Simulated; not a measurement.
## YbMn2Sb2

**What was measured.** A cell as deposited of trigonal YbMn2Sb2 (space group P-3m1), temperature not stated, from the Crystallography Open Database (1979), has a, c = 4.522, 7.439 Å and 26.35 Å³/atom.

Method: PBE, scalar-relativistic; collinear spin; PAW, 420 eV, 8×8×4 k-mesh, Gaussian smearing of 0.05 eV. The datasets are the program's generated set soft_2.

```yaml
crystal:
  lattice:
    - [4.44260, 0.00000, 0.00000]
    - [-2.22130, 3.84740, 0.00000]
    - [0.00000, 0.00000, 7.27949]
  atoms:
    - { symbol: Yb, position: [0.00000, 0.00000, 0.00000] }
    - { symbol: Mn, position: [0.33333, 0.66667, 0.61667] }
    - { symbol: Mn, position: [0.66667, 0.33333, 0.38333] }
    - { symbol: Sb, position: [0.33333, 0.66667, 0.25226] }
    - { symbol: Sb, position: [0.66667, 0.33333, 0.74774] }
```

The chain of runs began from a cell as deposited in COD, expanded in volume.

Magnetic state: antiferromagnetic, site spin moments Mn 3.76, -3.76 μB.

The geometry was relaxed with PBE and stays fixed; the gap of the first row includes a band path, the others are on their meshes. A negative pressure means that the level wants a smaller cell.

```
level  k-mesh  gap (eV)  P (GPa)  largest spin moment (μB)  f electrons (Löwdin)  rough cost (core-min)
  PBE   8×8×4     metal      0.0                      3.76                 13.81                      –
```

Task: What do the gap, the largest spin moment and the pressure become under r²SCAN (8×8×4, 500 eV)?

Result: Gap zero (metallic), pressure 1.7 GPa, largest spin moment 4.11 μB; cost roughly 5 core-minutes.

Task: Give the gap, the largest spin moment and the pressure for PBEsol (8×8×4).

Result: Gap zero (metallic), pressure -3.2 GPa, largest spin moment 3.74 μB.

Task: What do the gap, the largest spin moment and the pressure become under LDA (8×8×4)?

Result: Gap zero (metallic), pressure -6.1 GPa, largest spin moment 3.64 μB.

**Reading the ladder.**

To first order a pressure P at this geometry moves the equilibrium volume by ΔV/V ≈ P/B0, with B0 = 45 GPa from PBE's equation of state: r²SCAN 1.73/45.4 = +3.8 %, about 25.8 Å³/atom; PBEsol −3.22/45.4 = −7.1 %, about 23.1 Å³/atom (from 24.88). These are estimates, not relaxations, and those over 6 % overshoot where the cell shrinks, since it stiffens.

The database's cell has 26.35 Å³/atom; among these estimates r²SCAN comes closest.

The pressures rise from LDA over PBEsol to PBE. The gradient terms favour an uneven density and so weaken the binding; PBEsol's are smaller than PBE's, and LDA has none.

**Comparison.** The computed cell (4.443, 7.279 Å, 24.88 Å³/atom) differs from the database's by −5.5 % in volume, about −1.9 % in length. PBE more often overestimates volumes; a smaller cell in an f-electron compound without U suggests that the f electrons bond too much.

No row holds spin–orbit coupling, which matters for elements this heavy.

Without a U the 4f levels of Yb lie too near the Fermi level, so their share of the states there, and what hangs on it, is overstated. The run wasn't fully tested for a lower electronic state.

Levels after the first row that show no cost went on from its state.

Pressures are a third of the stress tensor's trace; costs are rough, on shared cores (Arm Neoverse V1).
